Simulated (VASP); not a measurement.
Cs2AgSbBr6:

```
CELL_PARAMETERS angstrom
0.00000 5.68925 5.68925
5.68925 0.00000 5.68925
5.68925 5.68925 0.00000
ATOMIC_POSITIONS crystal
Cs 0.75000 0.75000 0.75000
Cs 0.25000 0.25000 0.25000
Ag 0.50000 0.50000 0.50000
Sb 0.00000 0.00000 0.00000
Br 0.75155 0.24845 0.24845
Br 0.24845 0.24845 0.75155
Br 0.24845 0.75155 0.75155
Br 0.24845 0.75155 0.24845
Br 0.75155 0.24845 0.75155
Br 0.75155 0.75155 0.24845
```

The cell comes from a database or a generator and needn't be the stable form of this composition.

```yaml
Program: VASP 6.6.1
Task: relaxation of cell and atoms
Functional: r2SCAN
Potentials_or_basis: VASP PAW PBE potentials, release 64 (Cs_sv, Ag, Sb, Br)
Cutoff: 600 eV
k_mesh: 4 × 4 × 4
Occupations: gaussian, width 0.03 eV
Spin: no spin polarisation
```

At the start: pressure -0.9 GPa; volume 36.83 Å³/atom.

**Question.** How do energy, volume and symmetry change on relaxing?

**Answer.** Over 5 steps the energy falls by 3.9 meV/atom and the volume is 35.45 Å³/atom (-3.7 %); space group Fm-3m (No. 225, to 0.05 Å).

The path:
```tsv
step	energy change (eV)	largest force (eV/Å)	pressure (GPa)	volume (Å³)
1	0.0000	0.0226	-0.89	368.29
2	-0.0349	0.0768	-0.13	357.52
3	-0.0356	0.0920	-0.01	355.96
4	-0.0376	0.0577	0.00	355.41
5	-0.0389	0.0000	0.01	354.50
```

Final structure:
```yaml
crystal:
  lattice:
    - [0.00000, 5.61730, 5.61730]
    - [5.61730, 0.00000, 5.61730]
    - [5.61730, 5.61730, 0.00000]
  atoms:
    - { symbol: Cs, position: [0.75000, 0.75000, 0.75000] }
    - { symbol: Cs, position: [0.25000, 0.25000, 0.25000] }
    - { symbol: Ag, position: [0.50000, 0.50000, 0.50000] }
    - { symbol: Sb, position: [0.00000, 0.00000, 0.00000] }
    - { symbol: Br, position: [0.75059, 0.24941, 0.24941] }
    - { symbol: Br, position: [0.24941, 0.24941, 0.75059] }
    - { symbol: Br, position: [0.24941, 0.75059, 0.75059] }
    - { symbol: Br, position: [0.24941, 0.75059, 0.24941] }
    - { symbol: Br, position: [0.75059, 0.24941, 0.75059] }
    - { symbol: Br, position: [0.75059, 0.75059, 0.24941] }
```

Caveat: the PAW data sets were made with another functional, which shifts forces and pressure a little.

Time and hardware: the r2SCAN cell relaxation behind this (10 atoms in its input) took 26 min on 2 MPI ranks of Intel Xeon 6975P-C (Granite Rapids). Command: `mpirun -np 2 vasp_std > vasp.out`. The host was shared, so the time is rough.
